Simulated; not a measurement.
# ZnS (Wurtzite-4H) (P6_3mc): further runs

The runs below take ZnS (Wurtzite-4H) through single point, equation of state, with RPBE.

Program: an electronic-structure code. These are calculated values, not measurements. Logs are shortened: lines on timing, memory, paths and dates and some standing lists are left out, and cuts for length are marked.

## Step 1: The crystal as given

The structure is hexagonal, space group P6_3mc (No. 186). Conventional cell: a = 3.823 Å, b = 3.823 Å, c = 12.520 Å, α = 90.00°, β = 90.00°, γ = 120.00°. Zn (site symmetry 3m) has 4 S at 2.34 to 2.35 Å as nearest neighbours. Zn (site symmetry 3m) is surrounded by 4 S at 2.34 to 2.35 Å. S (site symmetry 3m) has 4 Zn at 2.34 to 2.35 Å as nearest neighbours. S (site symmetry 3m) is surrounded by 4 Zn at 2.34 to 2.35 Å.

## Step 2: Single point, RPBE, 18.62 Å³/atom (volume scaled by 0.94)

File input.yaml:

```yaml
crystal:
  lattice:
    - [3.7446638178, 0.0, 0.0]
    - [-1.8723319089, 3.2429739948, 0.0]
    - [0.0, 0.0, 12.2644180811]
  atoms:
    - { symbol: Zn, position: [0.6666666667, 0.3333333333, 0.75] }
    - { symbol: Zn, position: [0.3333333333, 0.6666666667, 0.25] }
    - { symbol: Zn, position: [0.0, 0.0, 0.5] }
    - { symbol: Zn, position: [0.0, 0.0, 0.0] }
    - { symbol: S, position: [0.6666666667, 0.3333333333, 0.9375] }
    - { symbol: S, position: [0.3333333333, 0.6666666667, 0.4375] }
    - { symbol: S, position: [0.0, 0.0, 0.6875] }
    - { symbol: S, position: [0.0, 0.0, 0.1875] }
hamiltonian:
  xc: rpbe
  pseudopotentials: { kind: paw }
kpoints:
  mp_grid: { grid: [8, 8, 3] }
scf:
  occupations: { method: fermi_dirac, width: 0.05 }
output:
  forces: true
  stress: true
  eigenvalues: true
```

Potentials or basis: built-in PAW.

On the command line:

```bash
> dft run input.yaml --threads 2 --pin off --max-ram 5120MiB --backend cpu --events-out ev --progress --plain --runs-dir out
```

The log of the run:

```text
Warning: RAYON_NUM_THREADS=2 ignored (pool sized by the plan → 2); use --threads N
Engine: dft, x86_64-unknown-linux-gnu
Pseudopotentials: kind: paw
Pseudopotential: Zn, paw, valence charge 12, recommended cutoff 420 eV (normal), Zn.paw
Pseudopotential: S, paw, valence charge 6, recommended cutoff 420 eV (normal), S.paw
Functional definition: RPBE
  parameter kappa = 0.804
  parameter beta = 0.06672455060314922
  exchange = rpbe_x(kappa = kappa, mu = beta*pi^2/3)
  correlation = pbe_c(beta = beta)
Crystal: 8 atoms, lattice volume = 148.937 Å³
Basis set: ecut = 420 eV, 2921 PW (Γ), exchange–correlation on 54×54×180 points (8 copies of the dense FFT grid, shifted against one another)
Bands: 44, of which v1, the nominal top of the filled ones, is band 36 counted from 1 (35 counted from 0)
Symmetry: 12 space group operations
Space group: P63mc (ITA 186), of the structure as read, at distance tolerance 5.3e-5 Å
k-points: 20 of 192 (time reversal used)
Non-local potential: Zn, projectors of the file, l = 0: 2, l = 1: 2, l = 2: 3, l = 3: 1
Non-local potential: S, projectors of the file, l = 0: 2, l = 1: 2, l = 2: 2
PAW form: soft (Blöchl's): semilocal exchange-correlation on the pseudo side does not see the compensation charge
PAW frozen core: Zn, regenerated for the run's functional, and the local potential with it (the file was generated under x = pbe(κ = 0.804, μ = 0.2195149727645171), c = pbe(β = 0.06672455060314922))
PAW frozen core: S, regenerated for the run's functional, and the local potential with it (the file was generated under x = pbe(κ = 0.804, μ = 0.2195149727645171), c = pbe(β = 0.06672455060314922))
PAW one-centre angular grid: Zn, 590 points (default); XC on 64 Gauss nodes
PAW one-centre angular grid: S, 110 points (default); XC on 64 Gauss nodes
Initial density: superposition of atomic densities (neutral atoms: chi_scale 0, normalization atom), corrected by the library's trained network
Initial wavefunctions: pseudopotential atomic-orbital guess
Functional: x = rpbe, c = pbe(β = 0.06672455060314922)
SCF iter   1: F=—  HF=-16926.025049 eV  |F-HF|=—  |Δ(HF+E_count)|=         —  Δρ=3.76e-3  dr2=1.10e-2  ethr=1.77e-3  ⟨swp⟩=9.8  Hψ=4375  notcnv=0
preconditioner: auto → Resta (q_TF=auto, 2.417 Å⁻¹)  ε∞=6.5  [insulator: Δε(μ)=2.576 eV  Ē_g=10.999 eV  σ=0.050 eV  W_gap=1.00  n_scr=38 (ndim 8)  ℏωp=25.8 eV  f_vac=0.024  D(μ)=0.00/eV (n_scr^D=0)  ε∞_Penn≈6.5]
SCF iter   2: F=—  HF=-16926.021891 eV  |F-HF|=—  |Δ(HF+E_count)|=   3.16e-3  Δρ=1.34e-3  dr2=2.40e-3  ethr=1.52e-5  ⟨swp⟩=2.0  Hψ=1754  notcnv=0  defer=27
SCF iter   3: F=—  HF=-16926.021782 eV  |F-HF|=—  |Δ(HF+E_count)|=   1.10e-4  Δρ=9.53e-4  dr2=1.06e-3  ethr=3.34e-6  ⟨swp⟩=2.0  Hψ=1325  notcnv=0  defer=15
automatic band count: iteration 3 solves 43 bands in place of 44: the levels show a gap, and the empty bands left out lie too high to hold charge; the band table lists the bands solved (type scf.n_extra_bands for more)
SCF iter   4: F=—  HF=-16926.022342 eV  |F-HF|=—  |Δ(HF+E_count)|=   5.61e-4  Δρ=3.15e-4  dr2=1.74e-4  ethr=1.48e-6  ⟨swp⟩=2.3  Hψ=1523  notcnv=0  defer=15
SCF iter   5: F=—  HF=-16926.022482 eV  |F-HF|=—  |Δ(HF+E_count)|=   1.40e-4  Δρ=6.25e-5  dr2=9.65e-6  ethr=2.42e-7  ⟨swp⟩=2.0  Hψ=1544  notcnv=0  defer=15
SCF iter   6: F=—  HF=-16926.022388 eV  |F-HF|=—  |Δ(HF+E_count)|=   9.48e-5  Δρ=1.91e-5  dr2=5.65e-7  ethr=1.34e-8  ⟨swp⟩=2.0  Hψ=1548  notcnv=0  defer=15
SCF iter   7: F=—  HF=-16926.022389 eV  |F-HF|=—  |Δ(HF+E_count)|=   1.50e-6  Δρ=1.89e-5  dr2=3.21e-7  ethr=1.39e-10  ⟨swp⟩=9.2  Hψ=4399  notcnv=0
SCF iter   8: F=-16926.022389 eV  HF=-16926.022389 eV  |F-HF|=5.54e-8  |Δ(HF+E_count)|=   5.58e-8  Δρ=3.93e-6  dr2=1.95e-8  ethr=1.39e-10  ⟨swp⟩=3.8  Hψ=3819  notcnv=0
SCF 1 converged in 8 iterations: F = -16926.022389 eV  dr2 = 1.95e-8
SCF converged after 8 iterations
Free energy (F): -16926.022389 eV
Harris-Foulkes:  -16926.022389 eV  (|F-HF|=5.54e-8)
Internal energy: -16926.022389 eV  (E = F + TS)
E sigma→0 (E₀):  -16926.022389 eV
Fermi energy:    8.005528 eV
--- Per-component energies (eV) ---
  E_band       = 71.781292
  E_kinetic    = 959.624961
  E_local      = -8018.238175  (includes V_loc(G=0)·N_el)
  E_nonlocal   = 2567.318871
  E_hartree    = 3362.821227
  E_xc         = -943.519777
  E_vxc        = -560.924263  (∫ρ·V_xc dr)
  E_paw        = -9745.429173  (= ΣΔE_a)
  E_vpaw       = -1601.642747  (= ΣTr[D̂ρ^β])
  E_aug_tail   = -0.001459  (compensation charges beyond the density's cutoff)
  E_ewald      = -5108.156611
  E_core_change = -0.442253  (= ΣΔE_core)
  E_smearing   = -0.000000  (= −TS)
  E_closure    = 0.000000  (closes the sum)
  Σ components = -16926.022389   (vs F -16926.022389, Δ=0.00e0)
--- Forces (eV/Å), atoms counted from 1 ---
  atom   1  Zn     0.00000000     0.00000000     0.01611759
  atom   2  Zn     0.00000000    -0.00000000     0.01611759
  atom   3  Zn     0.00000000     0.00000000     0.03830894
  atom   4  Zn     0.00000000    -0.00000000     0.03830894
  atom   5  S      0.00000000     0.00000000     0.00480120
  atom   6  S      0.00000000    -0.00000000     0.00480120
  atom   7  S     -0.00000000    -0.00000000    -0.05923924
  atom   8  S     -0.00000000     0.00000000    -0.05923924
  max |Σ_I F_I| component: 2.30e-5 eV/Å
--- Stress (GPa, compression-positive) ---
        9.499901      -0.000000       0.000000
        0.000000       9.499901       0.000000
        0.000000       0.000000       9.333183
  P = ⅓ Tr σ = 9.4443 GPa (94.443 kbar)
--- Band table (eV; the first three rows and the last of 20) ---
  k-point 0: bands = ["-6.8783", "-6.4197", "-6.4070", "-5.8505", "0.1433", "0.1473", "0.1473", "0.1567", "0.1727", "0.1905", "0.1905", "0.2176", "0.2176", "0.2578", "0.2578", "0.6946", "0.6946", "0.7032", "0.7032", "0.7377", "0.7377", "0.7565", "0.7565", "0.9060", "1.0656", "3.7341", "3.7535", "5.7284", "5.7284", "6.1662", "6.1662", "6.1846", "6.1846", "6.6413", "6.6848", "6.6848", "9.2570", "10.1023", "10.3543", "10.6238", "13.0217", "13.0217", "13.1396"]
  k-point 1: bands = ["-6.8203", "-6.6556", "-6.1472", "-5.9334", "0.1360", "0.1390", "0.1547", "0.1547", "0.1738", "0.1738", "0.2334", "0.2334", "0.2511", "0.2511", "0.2727", "0.5213", "0.6968", "0.6968", "0.7011", "0.7011", "0.7424", "0.7424", "0.7518", "0.7518", "1.6955", "2.6307", "4.9416", "5.7856", "5.7856", "5.9458", "5.9458", "6.0640", "6.4201", "6.4201", "6.6115", "6.6115", "9.7234", "10.1607", "10.2473", "10.4328", "13.0454", "13.1029", "13.1082"]
  k-point 2: bands = ["-6.7639", "-6.3245", "-6.3118", "-5.7863", "0.1282", "0.1383", "0.1583", "0.1678", "0.1708", "0.2195", "0.2306", "0.2451", "0.2466", "0.2694", "0.2928", "0.6695", "0.6767", "0.6847", "0.7103", "0.7131", "0.7361", "0.7394", "0.7634", "0.9812", "1.2211", "3.6988", "3.7178", "4.9433", "5.4640", "5.4872", "5.5316", "5.8486", "5.9599", "5.9720", "6.4955", "6.5430", "10.0090", "10.7948", "11.0016", "11.3096", "12.5835", "12.7061", "12.9198"]
  k-point 19: bands = ["-5.6709", "-5.6391", "-5.5614", "-5.5361", "0.2045", "0.2161", "0.3027", "0.3297", "0.3491", "0.3662", "0.4226", "0.4550", "0.5536", "0.5684", "0.6107", "0.6386", "0.6911", "0.6985", "0.7236", "0.7438", "0.9383", "0.9700", "1.0362", "1.0634", "1.6897", "1.7394", "1.9745", "2.0461", "3.1857", "3.3066", "3.8675", "4.0574", "4.3465", "4.7358", "5.0799", "5.0880", "11.1753", "11.2263", "11.7287", "12.2349", "12.7631", "12.8664", "13.1491"]
```

Wall time 8 s (2 threads of Intel Xeon Platinum 8488C (Sapphire Rapids), shared host); peak memory 0.49 GiB.

Results:

| Quantity | Value |
| --- | --- |
| Free energy | -16926.0224 eV |
| Pressure | 9.4 GPa |
| Largest force | 0.059 eV/Å |
| Band gap on the k mesh | 2.57 eV, direct |

Caveat: odd divisions of the mesh miss points on the zone boundary, where band edges often lie, so the gap on the mesh can be too wide; the PAW data sets come from PBE, with cores solved anew for the run's functional, which leaves a small shift of forces and pressure.

## Step 3: Single point, RPBE, 19.01 Å³/atom (volume scaled by 0.96)

input.yaml: that of step 2 with these lines changed.

```diff
@@ -2,5 +2,5 @@
   lattice:
-    - [3.7446638178, 0.0, 0.0]
-    - [-1.8723319089, 3.2429739948, 0.0]
-    - [0.0, 0.0, 12.2644180811]
+    - [3.7710355586, 0.0, 0.0]
+    - [-1.8855177793, 3.2658125923, 0.0]
+    - [0.0, 0.0, 12.3507900682]
   atoms:
@@ -25 +25,5 @@
   eigenvalues: true
+  write_density: true
+  write_potential: true
+  elf: true
+  volumetric_format: npy
```

Potentials or basis: built-in PAW.

On the command line:

```bash
> dft run input.yaml --threads 2 --pin off --max-ram 5120MiB --backend cpu --events-out ev --progress --plain --runs-dir out
```

Run time: 9.7 s. Hardware: 2 threads of Intel Xeon Platinum 8488C (Sapphire Rapids), shared host; peak memory 0.49 GiB.

Results (log left out):

- Free energy: -16926.1886 eV
- Pressure: 7.4 GPa
- Largest force: 0.053 eV/Å
- Band gap on the k mesh: 2.48 eV, direct

Caveat: odd divisions of the mesh miss points on the zone boundary, where band edges often lie, so the gap on the mesh can be too wide; the PAW data sets come from PBE, with cores solved anew for the run's functional, which leaves a small shift of forces and pressure.

## Step 4: Single point, RPBE, 19.41 Å³/atom (volume scaled by 0.98)

input.yaml: that of step 3 with these lines changed.

```diff
@@ -2,5 +2,5 @@
   lattice:
-    - [3.7710355586, 0.0, 0.0]
-    - [-1.8855177793, 3.2658125923, 0.0]
-    - [0.0, 0.0, 12.3507900682]
+    - [3.7970435223, 0.0, 0.0]
+    - [-1.8985217611, 3.2883361495, 0.0]
+    - [0.0, 0.0, 12.4359706225]
   atoms:
```

On the command line:

```bash
> dft run input.yaml --threads 2 --pin off --max-ram 5120MiB --backend cpu --events-out ev --progress --plain --runs-dir out
```

Wall time 7.7 s (2 threads of Intel Xeon Platinum 8488C (Sapphire Rapids), shared host); peak memory 0.5 GiB.

Results (log left out):

```yaml
Free_energy: -16926.3165 eV
Pressure: 5.6 GPa
Largest_force: 0.048 eV/Å
Band_gap_on_the_k_mesh: 2.39 eV, direct
```

Caveat: odd divisions of the mesh miss points on the zone boundary, where band edges often lie, so the gap on the mesh can be too wide; the PAW data sets come from PBE, with cores solved anew for the run's functional, which leaves a small shift of forces and pressure.

## Step 5: Single point, RPBE, 19.81 Å³/atom

input.yaml: that of step 4 with these lines changed.

```diff
@@ -2,5 +2,5 @@
   lattice:
-    - [3.7970435223, 0.0, 0.0]
-    - [-1.8985217611, 3.2883361495, 0.0]
-    - [0.0, 0.0, 12.4359706225]
+    - [3.8227, 0.0, 0.0]
+    - [-1.91135, 3.310555311, 0.0]
+    - [0.0, 0.0, 12.52]
   atoms:
@@ -25,5 +25 @@
   eigenvalues: true
-  write_density: true
-  write_potential: true
-  elf: true
-  volumetric_format: npy
```

On the command line:

```bash
> dft run input.yaml --threads 2 --pin off --max-ram 5120MiB --backend cpu --events-out ev --progress --plain --runs-dir out
```

Run time: 6.7 s. Hardware: 2 threads of Intel Xeon Platinum 8488C (Sapphire Rapids), shared host; peak memory 0.49 GiB.

Results (log left out):

```
Free energy            : -16926.4098 eV
Pressure               : 3.9 GPa
Largest force          : 0.043 eV/Å
Band gap on the k mesh : 2.30 eV, direct
```

Caveat: odd divisions of the mesh miss points on the zone boundary, where band edges often lie, so the gap on the mesh can be too wide; the PAW data sets come from PBE, with cores solved anew for the run's functional, which leaves a small shift of forces and pressure.

## Step 6: Single point, RPBE, 20.20 Å³/atom (volume scaled by 1.02)

input.yaml: that of step 5 with these lines changed.

```diff
@@ -2,5 +2,5 @@
   lattice:
-    - [3.8227, 0.0, 0.0]
-    - [-1.91135, 3.310555311, 0.0]
-    - [0.0, 0.0, 12.52]
+    - [3.8480166318, 0.0, 0.0]
+    - [-1.9240083159, 3.3324801573, 0.0]
+    - [0.0, 0.0, 12.6029163237]
   atoms:
@@ -25 +25,5 @@
   eigenvalues: true
+  write_density: true
+  write_potential: true
+  elf: true
+  volumetric_format: npy
```

Potentials or basis: built-in PAW.

On the command line:

```bash
> dft run input.yaml --threads 2 --pin off --max-ram 5120MiB --backend cpu --events-out ev --progress --plain --runs-dir out
```

Wall time 8.8 s (2 threads of Intel Xeon Platinum 8488C (Sapphire Rapids), shared host); peak memory 0.5 GiB.

The run converged. Its results:

```yaml
Free_energy: -16926.4719 eV
Pressure: 2.4 GPa
Largest_force: 0.038 eV/Å
Band_gap_on_the_k_mesh: 2.21 eV, direct
```

Caveat: odd divisions of the mesh miss points on the zone boundary, where band edges often lie, so the gap on the mesh can be too wide; the PAW data sets come from PBE, with cores solved anew for the run's functional, which leaves a small shift of forces and pressure.

## Step 7: Single point, RPBE, 20.60 Å³/atom (volume scaled by 1.04)

input.yaml: that of step 6 with these lines changed.

```diff
@@ -2,5 +2,5 @@
   lattice:
-    - [3.8480166318, 0.0, 0.0]
-    - [-1.9240083159, 3.3324801573, 0.0]
-    - [0.0, 0.0, 12.6029163237]
+    - [3.873004453, 0.0, 0.0]
+    - [-1.9365022265, 3.3541202452, 0.0]
+    - [0.0, 0.0, 12.6847557358]
   atoms:
@@ -25,5 +25 @@
   eigenvalues: true
-  write_density: true
-  write_potential: true
-  elf: true
-  volumetric_format: npy
```

On the command line:

```bash
> dft run input.yaml --threads 2 --pin off --max-ram 5120MiB --backend cpu --events-out ev --progress --plain --runs-dir out
```

It took 5.9 s on 2 threads of Intel Xeon Platinum 8488C (Sapphire Rapids), shared host; peak memory 0.49 GiB.

It converged, with:

* Free energy: -16926.5060 eV
* Pressure: 1.1 GPa
* Largest force: 0.034 eV/Å
* Band gap on the k mesh: 2.13 eV, direct

Caveat: odd divisions of the mesh miss points on the zone boundary, where band edges often lie, so the gap on the mesh can be too wide; the PAW data sets come from PBE, with cores solved anew for the run's functional, which leaves a small shift of forces and pressure.

## Step 8: Single point, RPBE, 20.99 Å³/atom (volume scaled by 1.06)

input.yaml: that of step 7 with these lines changed.

```diff
@@ -2,5 +2,5 @@
   lattice:
-    - [3.873004453, 0.0, 0.0]
-    - [-1.9365022265, 3.3541202452, 0.0]
-    - [0.0, 0.0, 12.6847557358]
+    - [3.8976739363, 0.0, 0.0]
+    - [-1.9488369681, 3.3754846444, 0.0]
+    - [0.0, 0.0, 12.7655525367]
   atoms:
@@ -25 +25,5 @@
   eigenvalues: true
+  write_density: true
+  write_potential: true
+  elf: true
+  volumetric_format: npy
```

On the command line:

```bash
> dft run input.yaml --threads 2 --pin off --max-ram 5120MiB --backend cpu --events-out ev --progress --plain --runs-dir out
```

It took 8 s on 2 threads of Intel Xeon Platinum 8488C (Sapphire Rapids), shared host; peak memory 0.51 GiB.

Results (log left out):

```
Free energy            : -16926.5147 eV
Pressure               : -0.2 GPa
Largest force          : 0.030 eV/Å
Band gap on the k mesh : 2.05 eV, direct
```

Caveat: odd divisions of the mesh miss points on the zone boundary, where band edges often lie, so the gap on the mesh can be too wide; the PAW data sets come from PBE, with cores solved anew for the run's functional, which leaves a small shift of forces and pressure.

## Step 9: Equation of state, RPBE

Potentials or basis: built-in PAW.

This step only gathers the single runs of the series.

Results:

```
Equilibrium volume                        : 20.94 Å³/atom (rough: see the caveat)
Bulk modulus at fixed shape and positions : 62 GPa (rough)
```

Energy against volume, from the lowest point:
```
volume (Å³/atom)  energy (meV/atom)
          18.617              61.54
          19.013              40.77
          19.409              24.78
          19.805              13.12
          20.202               5.35
          20.598               1.10
          20.994               0.00
```

Caveat: the potentials were made for another functional, which shifts forces and pressure; the minimum lies near or beyond the end of the volumes run; the cell was scaled at fixed shape and fractional positions, which overstates the stiffness of a crystal with free parameters, most of all of layers and chains.
